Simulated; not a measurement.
# GaAs, space group P6_3mc: a check of PAW against all-electron LAPW

Computed with the Python package of the program (0.2.0).

The script, `paw_lapw_gaas.py`:
```python
"""PAW against all-electron LAPW for GaAs."""

import dft as az
import numpy as np
import pandas as pd

XC = "LDA"
KGRID = (6, 6, 4)


def count_gap(report):
    # lowest empty less highest filled band, counting bands; zero where they overlap
    return max(report.get("gap_by_band_count_ev") or 0.0, 0.0)

system = (
    az.Lattice.from_parameters(3.99359, 3.99359, 6.586109, alpha=90.0, beta=90.0, gamma=120.0)
    .atom("Ga", (1 / 3, 2 / 3, 0.999984))
    .atom("Ga", (2 / 3, 1 / 3, 0.499984))
    .atom("As", (1 / 3, 2 / 3, 0.374016))
    .atom("As", (2 / 3, 1 / 3, 0.874016))
)

calc = system.calculation()
calc = calc.occupations(az.OccupationsMethod.FIXED)
calc = calc.functional(XC)
calc = calc.kpoints(*KGRID, center="gamma")
calc = calc.stress()
calc = calc.forces().band_table()
variants = {
    "PAW": calc.pseudopotentials("paw"),
    "LAPW": calc.pseudopotentials("all_electron", lapw=True),
}
# totals differ by the cores that each treatment holds, so compare what does not depend on them
rows = []
for label, variant in variants.items():
    r = variant.run(threads=1, pin="off").report
    levels = np.array(r["eigenvalues_ev"][0]) - r["fermi_energy_ev"]
    print(label, "levels at the first k-point near E_F:", np.round(levels[np.abs(levels) < 5], 3))
    rows.append((label, r["n_electrons"], np.trace(r["stress_gpa"]) / 3, float(np.abs(r["forces_ev_ang"]).max()), count_gap(r)))
print(pd.DataFrame(rows, columns=["treatment", "electrons in bands", "P GPa", "max force component eV/A", "gap by band count eV"]).round(4).to_string(index=False))
```

```console
$ python paw_lapw_gaas.py
DeckWarning: basis.ecutwfc = 420 eV, auto-derived from the records' recommended cutoffs: set by Ga (normal level)
PAW levels at the first k-point near E_F: [-1.248 -1.248 -0.19  -0.     0.     0.239  0.553  3.43   3.43   3.79 ]
LAPW levels at the first k-point near E_F: [-1.248 -1.248 -0.19  -0.     0.     0.237  0.551  3.431  3.431  3.791]
treatment  electrons in bands   P GPa  max force component eV/A  gap by band count eV
      PAW                56.0 -2.3724                    0.0005                0.2388
     LAPW                88.0 -2.3453                    0.0004                0.2367
```
(Warnings from the package without file and line.)

PAW gives -2.372 GPa and LAPW -2.345 GPa, 0.027 GPa apart. They took 5.6 and 86.8 s of processor time.

Notes:
- Semilocal gaps usually lie well under measured ones.
- The computed bands are complete only to about 3.8 eV above the Fermi level.
- With fixed filling the reported Fermi level is the top filled level among the k-points of the SCF.
- This cell is a computed structure, which may not be the phase found in nature.
- Levels are Kohn-Sham eigenvalues on this mesh, without spin-orbit coupling.
- Pressure is positive in compression; the treatments may keep other shells as core, so totals and counts of electrons can differ.
- Hardware and time: 94 s on 1 thread of Arm Neoverse V1 (shared host), peak memory 0.7 GiB.
